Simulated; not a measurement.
Two runs on Ga

The cell is COD entry 9012723, as deposited and not checked against the literature; nothing was relaxed. The listed cell was then made from it by scaling, straining or moving an atom.

First run: DFT, PBE, all-electron PAW with datasets made for the crystal, scalar-relativistic.

Command: `dft run input.yaml --threads 1 --pin off --max-ram 2048MiB --backend cpu --events-out ev --progress --plain --runs-dir out` The run took 16 s on 1 thread of AMD EPYC 7B13 (Zen 3) (shared host), peak memory 0.43 GiB.

```yaml
crystal:
  lattice:
    - [-1.3755827078, 1.3755827078, 2.1838845126]
    - [1.3755827078, -1.3755827078, 2.1838845126]
    - [1.3755827078, 1.3755827078, -2.1838845126]
  atoms:
    - { symbol: Ga, position: [0.0, 0.0, 0.0] }
kpoints:
  mp_grid: { grid: [16, 16, 16] }
scf:
  occupations: { method: fermi_dirac, width: 0.03 }
hamiltonian:
  xc: pbe
  pseudopotentials: { kind: all_electron, datasets: crystal }
output:
  forces: true
  stress: true
  eigenvalues: true
  efg: { contact_densities: true }
```

Result: converged; pressure 9.35 GPa; 9 SCF iterations.

The input is then changed:

```diff
@@ -7,7 +7,8 @@
     - { symbol: Ga, position: [0.0, 0.0, 0.0] }
 kpoints:
-  mp_grid: { grid: [16, 16, 16] }
+  mp_grid: { grid: [11, 11, 11] }
 scf:
   occupations: { method: fermi_dirac, width: 0.03 }
+  n_extra_bands: 16
 hamiltonian:
   xc: pbe
@@ -18,3 +19,5 @@
   eigenvalues: true
   efg: { contact_densities: true }
+basis:
+  xc_grid: 4
```

(1) What does the second run give?

## Answers

(1) It converged; energy at zero smearing +3.7 meV/atom from the first run; pressure 8.99 GPa; 9 SCF iterations.
